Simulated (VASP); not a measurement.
# SnS2 (Fd-3m) in VASP: Born charges and dielectric tensor with LDA

Aim: the Born charges and dielectric tensor of SnS2 with LDA.

All numbers are computed with VASP 6.6.1; they aren't measurements. Logs are shortened: lines on timing, memory, paths and dates and some standing lists are left out, and cuts for length are marked.

## Step 1: The structure

Symmetry: Fd-3m, No. 227, cubic system. Conventional cell: a = 10.432 Å, b = 10.432 Å, c = 10.432 Å, α = 90.00°, β = 90.00°, γ = 90.00°. Sn (site symmetry -3m) is surrounded by 6 S at 2.58 Å. S (site symmetry 3m) has 3 Sn at 2.58 Å as nearest neighbours.

Measurements of this composition are mostly on another form, of space group No. 164.

## Step 2: Born charges and dielectric tensor, LDA

File INCAR:

```
SYSTEM = SnS2
  PREC = Accurate
  ENCUT = 600
  EDIFF = 1E-8
  ISMEAR = 0
  SIGMA = 0.02
  LREAL = .False.
  LASPH = .True.
  NELM = 80
  ALGO = Normal
  ISIF = 2
  LWAVE = .False.
  LCHARG = .False.
  LEPSILON = .True.
  IBRION = 8
  NSW = 1
```

File KPOINTS:

```
regular mesh
0
Gamma
  4 4 4
  0 0 0
```

File POSCAR:

```
SnS2
1.0
    0.0000000000      5.2157937500      5.2157937500
    5.2157937500      0.0000000000      5.2157937500
    5.2157937500      5.2157937500      0.0000000000
Sn S
4 8
Direct
    0.1250000000      0.6250000000      0.6250000000
    0.6250000000      0.1250000000      0.6250000000
    0.6250000000      0.6250000000      0.1250000000
    0.6250000000      0.6250000000      0.6250000000
    0.8660366700      0.3779877800      0.3779877800
    0.3779877800      0.8660366700      0.3779877800
    0.3779877800      0.3779877800      0.8660366700
    0.3779877800      0.3779877800      0.3779877800
    0.3839633300      0.8720122200      0.8720122200
    0.8720122200      0.3839633300      0.8720122200
    0.8720122200      0.8720122200      0.3839633300
    0.8720122200      0.8720122200      0.8720122200
```

Potentials or basis: VASP PAW LDA potentials, release 64 (Sn_d, S).

On the command line:

```console
$ cat potpaw_LDA.64/Sn_d/POTCAR potpaw_LDA.64/S/POTCAR > POTCAR
$ mpirun -np 1 vasp_std > vasp.out
```

OUTCAR:

```text
SYSTEM = SnS2
   PREC = Accurate
   ENCUT = 600
   EDIFF = 1E-8
   ISMEAR = 0
   LREAL = .False.
   LASPH = .True.
   NELM = 80
   ISIF = 2
   LEPSILON = .True.
   IBRION = 8
   NSW = 1

 ion  position               nearest neighbor table
   1  0.125  0.625  0.625-   8 2.58  12 2.58   6 2.58  10 2.58  11 2.58   7 2.58   4 3.69   3 3.69
                             2 3.69   2 3.69   3 3.69   4 3.69
   2  0.625  0.125  0.625-   8 2.58  12 2.58   5 2.58   9 2.58  11 2.58   7 2.58   4 3.69   3 3.69
                             1 3.69   3 3.69   4 3.69   1 3.69
   3  0.625  0.625  0.125-   8 2.58  12 2.58   5 2.58   9 2.58  10 2.58   6 2.58   4 3.69   1 3.69
                             2 3.69   4 3.69   2 3.69   1 3.69
   4  0.625  0.625  0.625-   5 2.58   6 2.58   7 2.58   9 2.58  10 2.58  11 2.58   1 3.69   2 3.69
                             3 3.69   3 3.69   2 3.69   1 3.69
   5  0.866  0.378  0.378-   4 2.58   3 2.58   2 2.58
   6  0.378  0.866  0.378-   4 2.58   3 2.58   1 2.58
   7  0.378  0.378  0.866-   4 2.58   2 2.58   1 2.58
   8  0.378  0.378  0.378-   1 2.58   2 2.58   3 2.58
   9  0.384  0.872  0.872-   4 2.58   3 2.58   2 2.58
  10  0.872  0.384  0.872-   4 2.58   3 2.58   1 2.58
  11  0.872  0.872  0.384-   4 2.58   2 2.58   1 2.58
  12  0.872  0.872  0.872-   1 2.58   2 2.58   3 2.58

  LATTYP: Found a face centered cubic cell.
[... 907 lines left out ...]
  5X     0.096918    0.434148    0.434148    0.635146    0.125679   -0.829335    0.635146   -0.829335    0.125679    3.558152   -0.639345   -0.639345   -6.478574    0.914144    0.914144    0.441252   -0.828905   -0.157989    0.441252   -0.157989   -0.828905   -0.356345    0.160746    0.160746    0.070843    0.009300    0.009300    0.526441    0.812165    0.044852    0.526441    0.044852    0.812165   -0.096672   -0.045459   -0.045459
  5Y     0.434148    0.096918   -0.434148    0.125679    0.635146    0.829335   -0.639345    3.558152    0.639345   -0.829335    0.635146   -0.125679    0.914144   -6.478574   -0.914144   -0.828905    0.441252    0.157989    0.160746   -0.356345   -0.160746   -0.157989    0.441252    0.828905    0.009300    0.070843   -0.009300    0.812165    0.526441   -0.044852   -0.045459   -0.096672    0.045459    0.044852    0.526441   -0.812165
  5Z     0.434148   -0.434148    0.096918   -0.639345    0.639345    3.558152    0.125679    0.829335    0.635146   -0.829335   -0.125679    0.635146    0.914144   -0.914144   -6.478574    0.160746   -0.160746   -0.356345   -0.828905    0.157989    0.441252   -0.157989    0.828905    0.441252    0.009300   -0.009300    0.070843   -0.045459    0.045459   -0.096672    0.812165   -0.044852    0.526441    0.044852   -0.812165    0.526441
  6X     0.635146    0.125679    0.829335    0.096918    0.434148   -0.434148    3.558152   -0.639345    0.639345    0.635146   -0.829335   -0.125679    0.441252   -0.828905    0.157989   -6.478574    0.914144   -0.914144   -0.356345    0.160746   -0.160746    0.441252   -0.157989    0.828905    0.526441    0.812165   -0.044852    0.070843    0.009300   -0.009300   -0.096672   -0.045459    0.045459    0.526441    0.044852   -0.812165
  6Y     0.125679    0.635146   -0.829335    0.434148    0.096918    0.434148   -0.829335    0.635146    0.125679   -0.639345    3.558152   -0.639345   -0.828905    0.441252   -0.157989    0.914144   -6.478574    0.914144   -0.157989    0.441252   -0.828905    0.160746   -0.356345    0.160746    0.812165    0.526441    0.044852    0.009300    0.070843    0.009300    0.044852    0.526441    0.812165   -0.045459   -0.096672   -0.045459
[... 5 lines left out ...]
  8Y     0.829335    0.635146   -0.125679    0.639345    3.558152    0.639345   -0.125679    0.635146    0.829335   -0.434148    0.096918   -0.434148    0.157989    0.441252    0.828905   -0.160746   -0.356345   -0.160746    0.828905    0.441252    0.157989   -0.914144   -6.478574   -0.914144   -0.044852    0.526441   -0.812165    0.045459   -0.096672    0.045459   -0.812165    0.526441   -0.044852   -0.009300    0.070843   -0.009300
  8Z     0.829335   -0.125679    0.635146   -0.125679    0.829335    0.635146    0.639345    0.639345    3.558152   -0.434148   -0.434148    0.096918    0.157989    0.828905    0.441252    0.828905    0.157989    0.441252   -0.160746   -0.160746   -0.356345   -0.914144   -0.914144   -6.478574   -0.044852   -0.812165    0.526441   -0.812165   -0.044852    0.526441    0.045459    0.045459   -0.096672   -0.009300   -0.009300    0.070843
  9X     0.096918    0.434148    0.434148    0.635146    0.125679   -0.829335    0.635146   -0.829335    0.125679    3.558152   -0.639345   -0.639345    0.070843    0.009300    0.009300    0.526441    0.812165    0.044852    0.526441    0.044852    0.812165   -0.096672   -0.045459   -0.045459   -6.478574    0.914144    0.914144    0.441252   -0.828905   -0.157989    0.441252   -0.157989   -0.828905   -0.356345    0.160746    0.160746
  9Y     0.434148    0.096918   -0.434148    0.125679    0.635146    0.829335   -0.639345    3.558152    0.639345   -0.829335    0.635146   -0.125679    0.009300    0.070843   -0.009300    0.812165    0.526441   -0.044852   -0.045459   -0.096672    0.045459    0.044852    0.526441   -0.812165    0.914144   -6.478574   -0.914144   -0.828905    0.441252    0.157989    0.160746   -0.356345   -0.160746   -0.157989    0.441252    0.828905
  9Z     0.434148   -0.434148    0.096918   -0.639345    0.639345    3.558152    0.125679    0.829335    0.635146   -0.829335   -0.125679    0.635146    0.009300   -0.009300    0.070843   -0.045459    0.045459   -0.096672    0.812165   -0.044852    0.526441    0.044852   -0.812165    0.526441    0.914144   -0.914144   -6.478574    0.160746   -0.160746   -0.356345   -0.828905    0.157989    0.441252   -0.157989    0.828905    0.441252
 10X     0.635146    0.125679    0.829335    0.096918    0.434148   -0.434148    3.558152   -0.639345    0.639345    0.635146   -0.829335   -0.125679    0.526441    0.812165   -0.044852    0.070843    0.009300   -0.009300   -0.096672   -0.045459    0.045459    0.526441    0.044852   -0.812165    0.441252   -0.828905    0.157989   -6.478574    0.914144   -0.914144   -0.356345    0.160746   -0.160746    0.441252   -0.157989    0.828905
 10Y     0.125679    0.635146   -0.829335    0.434148    0.096918    0.434148   -0.829335    0.635146    0.125679   -0.639345    3.558152   -0.639345    0.812165    0.526441    0.044852    0.009300    0.070843    0.009300    0.044852    0.526441    0.812165   -0.045459   -0.096672   -0.045459   -0.828905    0.441252   -0.157989    0.914144   -6.478574    0.914144   -0.157989    0.441252   -0.828905    0.160746   -0.356345    0.160746
 10Z     0.639345   -0.639345    3.558152   -0.434148    0.434148    0.096918    0.829335    0.125679    0.635146   -0.125679   -0.829335    0.635146    0.045459   -0.045459   -0.096672   -0.009300    0.009300    0.070843   -0.044852    0.812165    0.526441   -0.812165    0.044852    0.526441   -0.160746    0.160746   -0.356345   -0.914144    0.914144   -6.478574    0.157989   -0.828905    0.441252    0.828905   -0.157989    0.441252
 11X     0.635146    0.829335    0.125679    3.558152    0.639345   -0.639345    0.096918   -0.434148    0.434148    0.635146   -0.125679   -0.829335    0.526441   -0.044852    0.812165   -0.096672    0.045459   -0.045459    0.070843   -0.009300    0.009300    0.526441   -0.812165    0.044852    0.441252    0.157989   -0.828905   -0.356345   -0.160746    0.160746   -6.478574   -0.914144    0.914144    0.441252    0.828905   -0.157989
 11Y     0.639345    3.558152   -0.639345    0.829335    0.635146    0.125679   -0.434148    0.096918    0.434148   -0.125679    0.635146   -0.829335    0.045459   -0.096672   -0.045459   -0.044852    0.526441    0.812165   -0.009300    0.070843    0.009300   -0.812165    0.526441    0.044852   -0.160746   -0.356345    0.160746    0.157989    0.441252   -0.828905   -0.914144   -6.478574    0.914144    0.828905    0.441252   -0.157989
 11Z     0.125679   -0.829335    0.635146   -0.829335    0.125679    0.635146    0.434148    0.434148    0.096918   -0.639345   -0.639345    3.558152    0.812165    0.044852    0.526441    0.044852    0.812165    0.526441    0.009300    0.009300    0.070843   -0.045459   -0.045459   -0.096672   -0.828905   -0.157989    0.441252   -0.157989   -0.828905    0.441252    0.914144    0.914144   -6.478574    0.160746    0.160746   -0.356345
 12X     3.558152    0.639345    0.639345    0.635146    0.829335   -0.125679    0.635146   -0.125679    0.829335    0.096918   -0.434148   -0.434148   -0.096672    0.045459    0.045459    0.526441   -0.044852   -0.812165    0.526441   -0.812165   -0.044852    0.070843   -0.009300   -0.009300   -0.356345   -0.160746   -0.160746    0.441252    0.157989    0.828905    0.441252    0.828905    0.157989   -6.478574   -0.914144   -0.914144
 12Y     0.829335    0.635146   -0.125679    0.639345    3.558152    0.639345   -0.125679    0.635146    0.829335   -0.434148    0.096918   -0.434148   -0.044852    0.526441   -0.812165    0.045459   -0.096672    0.045459   -0.812165    0.526441   -0.044852   -0.009300    0.070843   -0.009300    0.157989    0.441252    0.828905   -0.160746   -0.356345   -0.160746    0.828905    0.441252    0.157989   -0.914144   -6.478574   -0.914144
 12Z     0.829335   -0.125679    0.635146   -0.125679    0.829335    0.635146    0.639345    0.639345    3.558152   -0.434148   -0.434148    0.096918   -0.044852   -0.812165    0.526441   -0.812165   -0.044852    0.526441    0.045459    0.045459   -0.096672   -0.009300   -0.009300    0.070843    0.157989    0.828905    0.441252    0.828905    0.157989    0.441252   -0.160746   -0.160746   -0.356345   -0.914144   -0.914144   -6.478574

 Eigenvectors and eigenvalues of the dynamical matrix
   1 f  =    9.208484 THz    57.858614 2PiTHz  307.161976 cm-1    38.083214 meV
   2 f  =    9.208484 THz    57.858614 2PiTHz  307.161976 cm-1    38.083214 meV
   3 f  =    9.208484 THz    57.858614 2PiTHz  307.161976 cm-1    38.083214 meV
   4 f  =    9.119886 THz    57.301933 2PiTHz  304.206649 cm-1    37.716801 meV
   5 f  =    9.033290 THz    56.757833 2PiTHz  301.318108 cm-1    37.358667 meV
   6 f  =    8.576388 THz    53.887034 2PiTHz  286.077502 cm-1    35.469074 meV
[... 25 lines left out ...]
  32 f  =    1.741313 THz    10.940993 2PiTHz   58.083951 cm-1     7.201489 meV
  33 f  =    1.741313 THz    10.940993 2PiTHz   58.083951 cm-1     7.201489 meV
  34 f/i=    0.002859 THz     0.017964 2PiTHz    0.095368 cm-1     0.011824 meV
  35 f/i=    0.002859 THz     0.017964 2PiTHz    0.095368 cm-1     0.011824 meV
  36 f/i=    0.002859 THz     0.017964 2PiTHz    0.095368 cm-1     0.011824 meV

 MACROSCOPIC STATIC DIELECTRIC TENSOR IONIC CONTRIBUTION
 ------------------------------------------------------
           6.802022     0.000000    -0.000000
           0.000000     6.802022     0.000000
          -0.000000     0.000000     6.802022
 ------------------------------------------------------

 ELASTIC MODULI CONTR FROM IONIC RELAXATION (kBar)
 Direction    XX          YY          ZZ          XY          YZ          ZX
 --------------------------------------------------------------------------------
 XX        -706.3977   -182.4441   -182.4441      0.0000     -0.0000      0.0000
 YY        -182.4441   -706.3977   -182.4441      0.0000      0.0000      0.0000
 ZZ        -182.4441   -182.4441   -706.3977      0.0000     -0.0000      0.0000
 XY          -0.0000      0.0000     -0.0000    -75.1935     -0.0000      0.0000
 YZ          -0.0000     -0.0000     -0.0000     -0.0000    -75.1935     -0.0000
 ZX           0.0000      0.0000      0.0000      0.0000     -0.0000    -75.1935
 --------------------------------------------------------------------------------

 PIEZOELECTRIC TENSOR IONIC CONTR  for field in x, y, z        (C/m^2)
          XX          YY          ZZ          XY          YZ          ZX
  --------------------------------------------------------------------------------
  x     0.00000     0.00000     0.00000    -0.00000     0.00000    -0.00000
  y     0.00000    -0.00000    -0.00000    -0.00000     0.00000     0.00000
  z     0.00000     0.00000     0.00000    -0.00000    -0.00000    -0.00000
```

It took 2.7 h on 1 thread of Intel Xeon Platinum 8259CL at 2.50GHz (Skylake/Cascade Lake), shared host; peak memory 1.3 GiB.

What came out:

| Property | Result |
| --- | --- |
| Band gap on the k mesh | 1.07 eV, indirect (least direct gap 1.11 eV) |
| Electronic dielectric tensor (diagonal) | 7.46 |
| Born charges (mean of the diagonal) | Sn +3.74; S -1.87 e |
| Highest phonon frequency at Γ, LO-TO splitting left out | 307 cm⁻¹ |

Phonon frequencies in cm⁻¹ (negative: imaginary):
```tsv
q point	frequencies
(0.000, 0.000, 0.000)	0 0 0 58 58 58 103 103 127 127 127 168 168 168 195 195 207 221 221 221 223 223 223 236 236 236 270 270 286 286 286 301 304 307 307 307
```

Electronic dielectric tensor:
```
7.46 0.00 0.00
0.00 7.46 0.00
0.00 0.00 7.46
```

Born effective charge tensors (e):
atom 1, Sn
```
 3.74 -1.18 -1.18
-1.18  3.74  1.18
-1.18  1.18  3.74
```
atom 2, Sn
```
 3.74 -1.18  1.18
-1.18  3.74 -1.18
 1.18 -1.18  3.74
```
atom 3, Sn
```
 3.74  1.18 -1.18
 1.18  3.74 -1.18
-1.18 -1.18  3.74
```
atom 4, Sn
```
3.74 1.18 1.18
1.18 3.74 1.18
1.18 1.18 3.74
```
atom 5, S
```
-1.87 -0.35 -0.35
-0.35 -1.87  0.35
-0.35  0.35 -1.87
```
atom 6, S
```
-1.87 -0.35  0.35
-0.35 -1.87 -0.35
 0.35 -0.35 -1.87
```
atom 7, S
```
-1.87  0.35 -0.35
 0.35 -1.87 -0.35
-0.35 -0.35 -1.87
```
atom 8, S
```
-1.87  0.35  0.35
 0.35 -1.87  0.35
 0.35  0.35 -1.87
```
atom 9, S
```
-1.87 -0.35 -0.35
-0.35 -1.87  0.35
-0.35  0.35 -1.87
```
atom 10, S
```
-1.87 -0.35  0.35
-0.35 -1.87 -0.35
 0.35 -0.35 -1.87
```
atom 11, S
```
-1.87  0.35 -0.35
 0.35 -1.87 -0.35
-0.35 -0.35 -1.87
```
atom 12, S
```
-1.87  0.35  0.35
 0.35 -1.87  0.35
 0.35  0.35 -1.87
```

Caveat: spin-orbit coupling is left out, which moves the levels of the heavy elements.
